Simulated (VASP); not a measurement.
# FeBiO3 (R3c) in VASP: further runs

Runs on FeBiO3. Level: PBEsol+U. Tasks: relaxation of the atoms, single point.

Everything below comes from runs of VASP 6.6.1. Logs are shortened: lines on timing, memory, paths and dates and some standing lists are left out, and cuts for length are marked.

### 1 The cell of the first run

It takes space group R3c (No. 161, trigonal). Conventional cell: a = 5.588 Å, b = 5.588 Å, c = 13.867 Å, α = 90.00°, β = 90.00°, γ = 120.00°. Within 2.6 Å of Fe (site symmetry 3) lie 6 O at 1.94 to 2.12 Å. Bi (site symmetry 3) has 12 O at 2.31 to 3.40 Å and 7 Fe at 3.07 to 3.58 Å within 3.6 Å. O (site symmetry 1) has 2 Fe at 1.94 to 2.12 Å and 2 Bi at 2.31 to 2.52 Å within 2.6 Å.

### 2 Relaxation of the atoms, PBEsol+U, collinear spin, antiferromagnetic start

INCAR reads:

```
SYSTEM = FeBiO3
  PREC = Accurate
  ENCUT = 520
  EDIFF = 1E-7
  ISMEAR = 0
  SIGMA = 0.02
  LREAL = .False.
  LASPH = .True.
  NELM = 150
  ALGO = Normal
  ISIF = 2
  LWAVE = .False.
  LCHARG = .False.
  ISPIN = 2
  MAGMOM = 4 -4 0 0 0 0 0 0 0 0
  LORBIT = 11
  LMAXMIX = 4
  LDAU = .True.
  LDAUTYPE = 2
  LDAUL = 2 -1 -1
  LDAUU = 5.3 0 0
  LDAUJ = 0 0 0
  LDAUPRINT = 1
  GGA = PS
  IBRION = 2
  NSW = 80
  EDIFFG = -0.005
  KPAR = 8
```

KPOINTS reads:

```
Automatic mesh
0
Gamma
  6 6 6
  0 0 0
```

POSCAR reads:

```
FeBiO3
1.0
    2.7938000000      1.6130011821      4.6223333333
   -2.7938000000      1.6130011821      4.6223333333
    0.0000000000     -3.2260023641      4.6223333333
Fe Bi O
2 2 6
Direct
    0.2212000000      0.2212000000      0.2212000000
    0.7212000000      0.7212000000      0.7212000000
    0.0000000000      0.0000000000      0.0000000000
    0.5000000000      0.5000000000      0.5000000000
    0.3973000000      0.5233000000      0.9423000000
    0.9423000000      0.3973000000      0.5233000000
    0.5233000000      0.9423000000      0.3973000000
    0.4423000000      0.0233000000      0.8973000000
    0.0233000000      0.8973000000      0.4423000000
    0.8973000000      0.4423000000      0.0233000000
```

Potentials or basis: VASP PAW PBE potentials, release 64 (Fe, Bi_d, O).

The run is started by

```bash
$ cat potpaw_PBE.64/Fe/POTCAR potpaw_PBE.64/Bi_d/POTCAR potpaw_PBE.64/O/POTCAR > POTCAR
$ mpirun -np 8 vasp_std > vasp.out
```

OUTCAR:

```text
SYSTEM = FeBiO3
   PREC = Accurate
   ENCUT = 520
   EDIFF = 1E-7
   ISMEAR = 0
   LREAL = .False.
   LASPH = .True.
   NELM = 150
   ISIF = 2
   ISPIN = 2
   LORBIT = 11
   GGA = PS
   IBRION = 2
   NSW = 80
   EDIFFG = -0.005

 ion  position               nearest neighbor table
   1  0.221  0.221  0.221-   6 1.94   7 1.94   5 1.94   8 2.12  10 2.12   9 2.12   3 3.07   4 3.31
                             4 3.31   4 3.31
   2  0.721  0.721  0.721-  10 1.94   8 1.94   9 1.94   7 2.12   6 2.12   5 2.12   4 3.07   3 3.31
                             3 3.31   3 3.31
   3  0.000  0.000  0.000-   9 2.31  10 2.31   8 2.31   5 2.52   6 2.52   7 2.52   1 3.07   2 3.31
                             2 3.31   2 3.31
   4  0.500  0.500  0.500-   5 2.31   6 2.31   7 2.31   9 2.52  10 2.52   8 2.52   2 3.07   1 3.31
                             1 3.31   1 3.31
   5  0.397  0.523  0.942-   1 1.94   2 2.12   4 2.31   3 2.52
   6  0.942  0.397  0.523-   1 1.94   2 2.12   4 2.31   3 2.52
   7  0.523  0.942  0.397-   1 1.94   2 2.12   4 2.31   3 2.52
   8  0.442  0.023  0.897-   2 1.94   1 2.12   3 2.31   4 2.52
   9  0.023  0.897  0.442-   2 1.94   1 2.12   3 2.31   4 2.52
  10  0.897  0.442  0.023-   2 1.94   1 2.12   3 2.31   4 2.52

  LATTYP: Found a trigonal (rhomboedric) cell.
 ALAT       =     5.6367594146
 COS(alpha) =     0.5086831894

  Lattice vectors:

 A1 = (   2.7938000000,   1.6130011821,   4.6223333333)
 A2 = (  -2.7938000000,   1.6130011821,   4.6223333333)
 A3 = (   0.0000000000,  -3.2260023641,   4.6223333333)

Analysis of symmetry for initial positions (statically):
=====================================================================
 Subroutine PRICEL returns:
 Original cell was already a primitive cell.

 Routine SETGRP: Setting up the symmetry group for a
 trigonal (rhombohedral) supercell.

 Subroutine GETGRP returns: Found  6 space group operations
 (whereof  3 operations were pure point group operations)
 out of a pool of 12 trial point group operations.

The static configuration has the point symmetry C_3 .
 The point group associated with its full space group is C_3v.

Analysis of symmetry for dynamics (positions and initial velocities):
=====================================================================
 Subroutine PRICEL returns:
 Original cell was already a primitive cell.

 Routine SETGRP: Setting up the symmetry group for a
 trigonal (rhombohedral) supercell.

 Subroutine GETGRP returns: Found  6 space group operations
 (whereof  3 operations were pure point group operations)
 out of a pool of 12 trial point group operations.

The dynamic configuration has the point symmetry C_3 .
[... 585 lines left out ...]

atom =   2  type =  1  l = 2

 onsite density matrix

spin component  1

  0.1555  0.0580 -0.0000 -0.0762 -0.0000
  0.0580  0.2060 -0.0000 -0.0000 -0.0762
 -0.0000 -0.0000  0.0815 -0.0000  0.0000
 -0.0762 -0.0000 -0.0000  0.2060 -0.0580
 -0.0000 -0.0762  0.0000 -0.0580  0.1555

spin component  2

  1.0094  0.0199 -0.0000 -0.0271 -0.0000
  0.0199  1.0275  0.0000 -0.0000 -0.0271
 -0.0000  0.0000  0.9836 -0.0000  0.0000
 -0.0271 -0.0000 -0.0000  1.0275 -0.0199
 -0.0000 -0.0271  0.0000 -0.0199  1.0094

 occupancies and eigenvectors

  o =  0.0815  v =  0.0000 -0.0000  1.0000 -0.0000 -0.0000  0.0000  0.0000  0.0000  0.0000  0.0000      0.0000  0.0000  0.0000  0.0000  0.0000  0.0000  0.0000  0.0000  0.0000  0.0000
  o =  0.0817  v =  0.2128 -0.5671 -0.0000 -0.2254 -0.7631  0.0000  0.0000  0.0000  0.0000  0.0000      0.0000  0.0000  0.0000  0.0000  0.0000  0.0000  0.0000  0.0000  0.0000  0.0000
  o =  0.0817  v =  0.7631 -0.2254 -0.0000  0.5671  0.2128  0.0000  0.0000  0.0000  0.0000  0.0000      0.0000  0.0000  0.0000  0.0000  0.0000  0.0000  0.0000  0.0000  0.0000  0.0000
  o =  0.2798  v = -0.5644 -0.2040 -0.0000  0.7655 -0.2319  0.0000  0.0000  0.0000  0.0000  0.0000      0.0000  0.0000  0.0000  0.0000  0.0000  0.0000  0.0000  0.0000  0.0000  0.0000
  o =  0.2798  v =  0.2319  0.7655 -0.0000  0.2040 -0.5644  0.0000  0.0000  0.0000  0.0000  0.0000      0.0000  0.0000  0.0000  0.0000  0.0000  0.0000  0.0000  0.0000  0.0000  0.0000
  o =  0.9836  v =  0.0000  0.0000  0.0000  0.0000  0.0000  0.0000 -0.0000  1.0000 -0.0000 -0.0000      0.0000  0.0000  0.0000  0.0000  0.0000  0.0000  0.0000  0.0000  0.0000  0.0000
  o =  0.9836  v =  0.0000  0.0000  0.0000  0.0000  0.0000  0.2078 -0.5672 -0.0000 -0.2196 -0.7661      0.0000  0.0000  0.0000  0.0000  0.0000  0.0000  0.0000  0.0000  0.0000  0.0000
  o =  0.9836  v =  0.0000  0.0000  0.0000  0.0000  0.0000  0.7661 -0.2196 -0.0000  0.5672  0.2078      0.0000  0.0000  0.0000  0.0000  0.0000  0.0000  0.0000  0.0000  0.0000  0.0000
  o =  1.0532  v =  0.0000  0.0000  0.0000  0.0000  0.0000 -0.5646 -0.1988 -0.0000  0.7685 -0.2262      0.0000  0.0000  0.0000  0.0000  0.0000  0.0000  0.0000  0.0000  0.0000  0.0000
  o =  1.0532  v =  0.0000  0.0000  0.0000  0.0000  0.0000  0.2262  0.7685  0.0000  0.1988 -0.5646      0.0000  0.0000  0.0000  0.0000  0.0000  0.0000  0.0000  0.0000  0.0000  0.0000

 number of electron      82.0000000 magnetization      -0.0000000

 Free energy of the ion-electron system (eV)
  ---------------------------------------------------
  ext. energy  EPLUGINS =         0.00000000
  ---------------------------------------------------
  free energy    TOTEN  =       -66.16153294 eV

  energy without entropy =      -66.16153294  energy(sigma->0) =      -66.16153294

 E-fermi :   5.5139     XC(G=0): -11.5819

 val. band max:        5.3597179558   @ k =   0.3333   0.1667   0.0000
 cond. band min:       7.8190133489   @ k =   0.5000   0.5000   0.5000
 fundamental gap:      2.4592953931
 Fermi energy:         5.5139308175

 spin component 1

 k-point     1 :       0.0000    0.0000    0.0000
  band No.  band energies     occupation
      1     -16.6102      1.00000
      2     -16.6102      1.00000
      3     -16.5250      1.00000
      4     -16.5250      1.00000
      5     -16.5247      1.00000
      6     -16.4768      1.00000
[... 2528 lines left out ...]
  FREE ENERGIE OF THE ION-ELECTRON SYSTEM (eV)
  ---------------------------------------------------
  free  energy   TOTEN  =       -66.1615329372 eV

  energy  without entropy=      -66.1615329372  energy(sigma->0) =      -66.16153294

 reached required accuracy - stopping structural energy minimisation

 total charge

# of ion       s       p       d       tot
------------------------------------------
    1        0.383   0.549   5.834   6.766
    2        0.383   0.549   5.834   6.766
    3        1.641   0.856  10.022  12.520
    4        1.641   0.856  10.022  12.520
    5        1.566   3.411   0.000   4.977
    6        1.566   3.411   0.000   4.977
    7        1.566   3.411   0.000   4.977
    8        1.566   3.411   0.000   4.977
    9        1.566   3.411   0.000   4.977
   10        1.566   3.411   0.000   4.977
--------------------------------------------------
tot         13.442  23.280  31.712  68.435

 magnetization (x)

# of ion       s       p       d       tot
------------------------------------------
    1        0.011   0.014   4.245   4.270
    2       -0.011  -0.014  -4.245  -4.270
    3        0.001  -0.003   0.000  -0.002
    4       -0.001   0.003  -0.000   0.002
    5        0.001   0.033   0.000   0.034
    6        0.001   0.033   0.000   0.034
    7        0.001   0.033   0.000   0.034
    8       -0.001  -0.033   0.000  -0.034
    9       -0.001  -0.033   0.000  -0.034
   10       -0.001  -0.033   0.000  -0.034
--------------------------------------------------
tot          0.000   0.000  -0.000  -0.000
```

OSZICAR:

```text
N       E                     dE             d eps       ncg     rms          rms(c)
DAV:   1     0.113832355407E+04    0.11383E+04   -0.39098E+04  6272   0.206E+03
DAV:   2     0.144610880168E+03   -0.99371E+03   -0.94483E+03  6513   0.583E+02
DAV:   3    -0.636910508918E+02   -0.20830E+03   -0.19716E+03  7729   0.261E+02
DAV:   4    -0.813276922721E+02   -0.17637E+02   -0.17421E+02  7964   0.796E+01
[... 91 lines left out ...]
DAV:   3    -0.661615347879E+02   -0.20951E-04   -0.51083E-05  9225   0.459E-02    0.193E-02
DAV:   4    -0.661615336768E+02    0.11111E-05   -0.23571E-06  8322   0.102E-02    0.106E-02
DAV:   5    -0.661615328225E+02    0.85439E-06   -0.23550E-06  8283   0.110E-02    0.369E-03
DAV:   6    -0.661615329283E+02   -0.10584E-06   -0.70030E-07  6262   0.486E-03    0.163E-03
DAV:   7    -0.661615329372E+02   -0.88703E-08   -0.37996E-08  3559   0.240E-03
   9 F= -.66161533E+02 E0= -.66161533E+02  d E =-.379352E-04  mag=     0.0000
```

CONTCAR:

```text
FeBiO3
   1.00000000000000
     2.7938000000000001    1.6130011821000001    4.6223333333000003
    -2.7938000000000001    1.6130011821000001    4.6223333333000003
     0.0000000000000000   -3.2260023641000002    4.6223333333000003
  Fe              Bi              O
     2     2     6
Direct
     0.2206888900471140    0.2206888900471140    0.2206888900471140
     0.7206888900471138    0.7206888900471138    0.7206888900471138
     0.9995232981008314    0.9995232981008314    0.9995232981008314
     0.4995232981008315    0.4995232981008315    0.4995232981008315
     0.3950307433342914    0.5312164538025193    0.9376406147152505
     0.9376406147152505    0.3950307433342914    0.5312164538025193
     0.5312164538025193    0.9376406147152505    0.3950307433342914
     0.4376406147152506    0.0312164538025191    0.8950307433342916
     0.0312164538025191    0.8950307433342916    0.4376406147152506
     0.8950307433342916    0.4376406147152506    0.0312164538025191

  0.00000000E+00  0.00000000E+00  0.00000000E+00
  0.00000000E+00  0.00000000E+00  0.00000000E+00
  0.00000000E+00  0.00000000E+00  0.00000000E+00
  0.00000000E+00  0.00000000E+00  0.00000000E+00
  0.00000000E+00  0.00000000E+00  0.00000000E+00
  0.00000000E+00  0.00000000E+00  0.00000000E+00
  0.00000000E+00  0.00000000E+00  0.00000000E+00
  0.00000000E+00  0.00000000E+00  0.00000000E+00
  0.00000000E+00  0.00000000E+00  0.00000000E+00
  0.00000000E+00  0.00000000E+00  0.00000000E+00
```

It took 4.6 min on 8 MPI ranks of Intel Xeon 6975P-C (Granite Rapids), shared host; peak memory 0.55 GiB.

Results:

```
Free energy                                           : -66.1615 eV
Energy gained by relaxing                             : 3.8 meV/atom
Ionic steps                                           : 9
Pressure after relaxing                               : -3.6 GPa
Band gap on the k mesh                                : 2.46 eV (least direct gap 2.52 eV)
Net moment                                            : 0.00 μB per cell
Site moments                                          : Fe +4.27, -4.27; Bi -0.00, +0.00; O +0.03, -0.03 (each value once) μB
Valence electrons inside the program's atomic spheres : Fe 6.77; Bi 12.52; O 4.98
```

The path:
| step | energy change (eV) | largest force (eV/Å) | pressure (GPa) |
| --- | --- | --- | --- |
| 1 | 0.0000 | 0.4154 | -3.44 |
| 2 | -0.0325 | 0.0909 | -3.38 |
| 3 | -0.0334 | 0.0803 | -3.34 |
| 4 | -0.0349 | 0.0474 | -3.39 |
| 5 | -0.0363 | 0.0485 | -3.51 |
| 6 | -0.0373 | 0.0358 | -3.53 |
| 7 | -0.0382 | 0.0125 | -3.57 |
| 8 | -0.0382 | 0.0122 | -3.57 |
| 9 | -0.0383 | 0.0007 | -3.62 |

Final structure:
```
Fe Bi O
1.0
     2.79380    1.61300    4.62233
    -2.79380    1.61300    4.62233
     0.00000   -3.22600    4.62233
Fe Bi O
2 2 6
Cartesian
  0.0000 0.0000 3.0603
  0.0000 0.0000 9.9938
  0.0000 0.0000 13.8604
  0.0000 0.0000 6.9269
  -0.3805 -1.5308 8.6155
  1.5159 0.4359 8.6155
  -1.1355 1.0949 8.6155
  1.1355 -2.1311 6.3043
  -2.4133 0.0822 6.3043
  1.2779 2.0489 6.3043
```

Eigenvalues of the final occupation matrices:
```tsv
site	spin	trace	eigenvalues
site 1 d	1	5.06	0.98 0.98 0.98 1.05 1.05
site 1 d	2	0.80	0.08 0.08 0.08 0.28 0.28
site 2 d	1	0.80	0.08 0.08 0.08 0.28 0.28
site 2 d	2	5.06	0.98 0.98 0.98 1.05 1.05
```

Caveat: the PAW data sets were made with another functional, which shifts forces and pressure a little; spin-orbit coupling is left out, which moves the levels of the heavy elements.

### 3 Single point, PBEsol+U, collinear spin, antiferromagnetic start

INCAR reads:

```
SYSTEM = FeBiO3
PREC     = Accurate       ! precision mode
ENCUT    = 520            ! plane-wave cutoff, eV
EDIFF    = 1E-6           ! SCF threshold, eV
ISMEAR   = 0              ! smearing method
SIGMA    = 0.02           ! smearing width, eV
LREAL    = .FALSE.        ! projectors in reciprocal space
LASPH    = .TRUE.         ! aspherical terms in the spheres
NELM     = 150            ! most SCF steps
ALGO     = Normal         ! electronic algorithm
ISIF     = 2              ! what is computed and relaxed
LWAVE    = .FALSE.        ! write WAVECAR
LCHARG   = .TRUE.         ! write CHGCAR
ISPIN    = 2              ! spin polarisation
MAGMOM   = 4 -4 0 0 0 0 0 0 0 0 ! initial moments
LORBIT   = 11             ! projections on sites
LMAXMIX  = 4              ! l up to which the mixer works
LDAU     = .TRUE.         ! DFT+U
LDAUTYPE = 2            
LDAUL    = 2 -1 -1        ! shell
LDAUU    = 5.3 0 0        ! U, eV
LDAUJ    = 0 0 0        
LDAUPRINT= 1            
GGA      = PS             ! functional
LELF     = .TRUE.         ! ELF
LVHAR    = .TRUE.       
NBANDS   = 56             ! bands
```

KPOINTS reads:

```
regular mesh
0
G
  6 6 6
  0 0 0
```

POSCAR reads:

```
FeBiO3
1.0
    2.7938000000      1.6130011821      4.6223333333
   -2.7938000000      1.6130011821      4.6223333333
    0.0000000000     -3.2260023641      4.6223333333
Fe Bi O
2 2 6
Direct
    0.2216821966      0.2216821966      0.2216821966
    0.7216821919      0.7216821919      0.7216821919
   -0.0005604021     -0.0005604021     -0.0005604021
    0.4994396322      0.4994396322      0.4994396322
    0.3914428447      0.5361401812      0.9353951952
    0.9353951952      0.3914428447      0.5361401812
    0.5361401812      0.9353951952      0.3914428447
    0.4353951381      0.0361401479      0.8914428743
    0.0361401479      0.8914428743      0.4353951381
    0.8914428743      0.4353951381      0.0361401479
```

Potentials or basis: VASP PAW PBE potentials, release 64 (Fe, Bi_d, O).

The run is started by

```bash
$ cat potpaw_PBE.64/Fe/POTCAR potpaw_PBE.64/Bi_d/POTCAR potpaw_PBE.64/O/POTCAR > POTCAR
$ mpirun -np 1 vasp_std > vasp.out
```

Run time: 16 min. Hardware: 1 thread of AMD EPYC 7R13, shared host; peak memory 0.5 GiB.

The run converged. Its results:

- Free energy: -66.1503 eV
- Pressure: -3.4 GPa
- Largest force: 0.157 eV/Å
- Band gap on the k mesh: 2.41 eV (least direct gap 2.43 eV)
- Net moment: 0.00 μB per cell
- Site moments: Fe +4.27, -4.27; Bi -0.00, +0.00; O +0.04, -0.04 (each value once) μB
- Valence electrons inside the program's atomic spheres: Fe 6.75; Bi 12.53; O 4.98

Forces in eV/Å, atoms in the order of the input:
```
Fe   0.000  0.000 -0.098
Fe   0.000  0.000 -0.098
Bi   0.000  0.000 -0.052
Bi   0.000  0.000 -0.052
O    0.083 -0.123  0.050
O    0.065  0.134  0.050
O   -0.148 -0.011  0.050
O    0.148 -0.011  0.050
O   -0.083 -0.123  0.050
O   -0.065  0.134  0.050
```

Stress tensor (GPa, compression positive):
```
-3.59  0.00  0.00
 0.00 -3.59  0.00
 0.00  0.00 -2.90
```

Levels at points of the mesh, in eV from the valence-band top:
Spin up:
```
           k point  band 37  band 38  band 39  band 40  band 41  band 42  band 43  band 44  band 45  band 46
(0.00, 0.00, 0.00)    -1.10    -0.81    -0.81    -0.73    -0.48     2.59     2.59     2.63     3.51     3.51
(0.50, 0.00, 0.00)    -1.29    -0.92    -0.78    -0.48    -0.22     2.47     2.65     2.80     3.14     3.22
(0.50, 0.50, 0.00)    -1.25    -1.17    -1.01    -0.65    -0.22     2.43     2.63     2.82     2.84     3.44
(0.50, 0.50, 0.50)    -1.56    -0.58    -0.58    -0.34    -0.03     2.41     2.69     2.69     3.25     3.25
```
Spin down:
```
           k point  band 38  band 39  band 40  band 41  band 42  band 43  band 44  band 45
(0.00, 0.00, 0.00)    -0.81    -0.81    -0.73    -0.48     2.59     2.59     2.63     3.51
(0.50, 0.00, 0.00)    -0.92    -0.78    -0.48    -0.22     2.47     2.65     2.80     3.14
(0.50, 0.50, 0.00)    -1.17    -1.01    -0.65    -0.22     2.43     2.63     2.82     2.84
(0.50, 0.50, 0.50)    -0.58    -0.58    -0.34    -0.03     2.41     2.69     2.69     3.25
```

Eigenvalues of the final occupation matrices:
| site | spin | trace | eigenvalues |
| --- | --- | --- | --- |
| site 1 d | 1 | 5.05 | 0.98 0.98 0.98 1.05 1.05 |
| site 1 d | 2 | 0.80 | 0.08 0.08 0.08 0.28 0.28 |
| site 2 d | 1 | 0.80 | 0.08 0.08 0.08 0.28 0.28 |
| site 2 d | 2 | 5.05 | 0.98 0.98 0.98 1.05 1.05 |

Caveat: the cell stands under tension; the PAW data sets were made with another functional, which shifts forces and pressure a little; spin-orbit coupling is left out, which moves the levels of the heavy elements. A k mesh can miss the band edges.
